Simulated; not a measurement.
An 8-atom cell of TlCl3 (C2/m) from a materials database at its r2SCAN+rVV10 geometry, run at 2 levels of theory. No magnetic order and no zero-point or thermal motion.

The PBE+SOC input:
```yaml
crystal:
  lattice:
    - [3.2887448791, -5.6892602704, -0.0050656407]
    - [3.2887448791, 5.6892602704, -0.0050656407]
    - [-2.1408421462, 0.0, 5.9180256782]
  atoms:
    - { symbol: Tl, position: [0.8335603451, 0.1664396549, 0.0] }
    - { symbol: Tl, position: [0.1664396549, 0.8335603451, 0.0] }
    - { symbol: Cl, position: [0.9278620912, 0.5813899101, 0.2491618627] }
    - { symbol: Cl, position: [0.0721379088, 0.4186100899, 0.7508381373] }
    - { symbol: Cl, position: [0.4186100899, 0.0721379088, 0.7508381373] }
    - { symbol: Cl, position: [0.5813899101, 0.9278620912, 0.2491618627] }
    - { symbol: Cl, position: [0.2327342265, 0.2327342265, 0.2533043223] }
    - { symbol: Cl, position: [0.7672657735, 0.7672657735, 0.7466956777] }
kpoints:
  mp_grid: { grid: [6, 6, 4] }
  band_path:
    path:
      - [0.0, 0.0, 0.0]
      - [-0.5, 0.5, 0.0]
      - [-0.5, 0.5, 0.5]
      - [0.0, 0.0, 0.5]
      - [-0.5, 0.0, 0.5]
      - [-0.5, 0.0, 0.0]
      - [0.260417, 0.270833, 0.354167]
    npoints: 1
hamiltonian:
  xc: pbe
scf:
  occupations: { method: fixed }
  n_extra_bands: 12
magnetization:
  noncollinear: true
  spin_orbit: true
output:
  forces: true
  stress: true
  eigenvalues: true
  write_density: true
  write_potential: true
  elf: true
  volumetric_format: npy
```

Main results, then, where recorded, the levels near the gap in eV from the Fermi energy (columns number the bands from 0), one row a point of the path (Γ, Y, M, A, L₂, V₂, (0.260, 0.271, 0.354)):
```
Crystal: 8 atoms, lattice volume = 221.335 Å³
Symmetry: 4 space group operations + 4 with time reversal
Magnetic group: BNS 12.59 (UNI 66)
```
```
Basis set: ecut = 420 eV, 4295 PW (Γ)
k-points: 47 of 144
SCF 1 converged in 9 iterations: F = -29442.011395 eV  dr2 = 3.35e-8
Free energy (F): -29442.011395 eV
Fermi energy:    2.085732 eV
--- Forces (eV/Å), atoms counted from 1 ---
  atom   1  Tl      0.00000      0.00013      0.00000
  atom   2  Tl      0.00000    -0.00013      0.00000
  atom   3  Cl    -0.03384      0.05985      0.09518
  atom   4  Cl      0.03384    -0.05985    -0.09518
  atom   5  Cl      0.03384      0.05985    -0.09518
  atom   6  Cl    -0.03384    -0.05985      0.09518
  atom   7  Cl      0.06649      0.00000      0.11217
  atom   8  Cl    -0.06649      0.00000    -0.11217
--- Stress (GPa, compression-positive) ---
        2.347593       0.000000       0.002782
        0.000000       2.351977       0.000000
        0.002782       0.000000       2.300380
  P = ⅓ Tr σ = 2.3333 GPa (23.333 kbar)
```
```tsv
band_58	band_59	band_60	band_61	band_62	band_63	band_64	band_65	band_66	band_67	band_68	band_69	band_70	band_71	band_72	band_73
-0.319	-0.319	-0.264	-0.264	-0.214	-0.214	-0.172	-0.172	-0.042	-0.042	2.181	2.181	2.911	2.911	6.045	6.045
-0.440	-0.440	-0.137	-0.137	-0.034	-0.034	-0.022	-0.022	0.000	0.000	2.580	2.580	2.946	2.946	6.335	6.335
-0.381	-0.381	-0.348	-0.348	-0.346	-0.346	-0.292	-0.292	-0.263	-0.263	2.796	2.796	2.805	2.805	6.769	6.769
-0.393	-0.393	-0.388	-0.388	-0.259	-0.259	-0.097	-0.097	-0.054	-0.054	2.913	2.913	2.968	2.968	6.043	6.043
-0.352	-0.352	-0.303	-0.303	-0.200	-0.200	-0.104	-0.104	-0.024	-0.024	2.481	2.481	2.860	2.860	6.343	6.343
-0.459	-0.459	-0.369	-0.369	-0.358	-0.358	-0.164	-0.164	-0.061	-0.061	2.868	2.868	2.902	2.902	6.650	6.650
-0.280	-0.280	-0.182	-0.182	-0.145	-0.145	-0.044	-0.044	-0.002	-0.002	2.693	2.693	2.751	2.751	6.368	6.368
```

With PBE+SOC the valence top lies at Y and the conduction bottom at Γ, 2.18 eV higher; the smallest vertical gap, at Γ, is 2.22 eV.

Task: Another run on the same cell gave
```
Basis set: ecut = 500 eV, 5585 PW (Γ)
k-points: 47 of 144
SCF 1 converged in 7 iterations: F = -29425.259918 eV  dr2 = 1.20e-8
Free energy (F): -29425.259918 eV
Fermi energy:    1.671218 eV
--- Forces (eV/Å), atoms counted from 1 ---
  atom   1  Tl      0.00000    -0.00333      0.00000
  atom   2  Tl      0.00000      0.00333      0.00000
  atom   3  Cl      0.00243    -0.00335    -0.01002
  atom   4  Cl    -0.00243      0.00335      0.01002
  atom   5  Cl    -0.00243    -0.00335      0.01002
  atom   6  Cl      0.00243      0.00335    -0.01002
  atom   7  Cl    -0.00654      0.00000    -0.00537
  atom   8  Cl      0.00654      0.00000      0.00537
--- Stress (GPa, compression-positive) ---
        0.803173       0.000000      -0.002315
        0.000000       0.796318       0.000000
       -0.002315       0.000000       0.788005
  P = ⅓ Tr σ = 0.7958 GPa (7.958 kbar)
```
```tsv
band_29	band_30	band_31	band_32	band_33	band_34	band_35	band_36
-0.290	-0.284	-0.185	-0.184	-0.033	2.567	3.256	6.989
-0.437	-0.119	-0.008	-0.006	0.000	2.922	3.303	7.255
-0.372	-0.347	-0.336	-0.291	-0.258	3.143	3.161	7.959
-0.392	-0.382	-0.246	-0.071	-0.056	3.258	3.332	7.028
-0.345	-0.289	-0.198	-0.084	-0.017	2.823	3.216	7.241
-0.454	-0.364	-0.349	-0.152	-0.047	3.216	3.259	7.832
-0.272	-0.161	-0.136	-0.030	0.009	3.038	3.104	7.426
```
Which level of theory gave it?

Result: It is r2SCAN, on 6×6×4; the blocks that differ from the first input, but for the band path:
```yaml
hamiltonian:
  xc: r2scan
scf:
  occupations: { method: fixed }
  n_extra_bands: 6
```
(magnetization left out)
The r2SCAN gap is indirect, 2.56 eV (k = (0.260, 0.271, 0.354) to Γ), below the direct gap of 2.60 eV at Γ. The mean pressure is +0.80 GPa (compression positive), so r2SCAN would enlarge the cell's volume.

Totals of different functionals, or with and without spin-orbit coupling, can't be compared.

Only the levels marked +SOC include spin-orbit coupling.

Time and hardware: 5 timed runs behind this (inputs of 8 atoms) took 7.5 to 64 s of wall time each (median 16 s), on 4 threads of Arm Neoverse V2. For example: PBE band structure, 7.5 s; r2SCAN single point, 14 s; r2SCAN+rVV10 relaxation, 64 s. Launch command: `dft run input.yaml --threads 4 --pin off --max-ram 5529MiB --backend cpu --events-out ev --progress --plain --runs-dir out`. Each time covers all that its run computed. The hosts were shared, and the program was a development build.
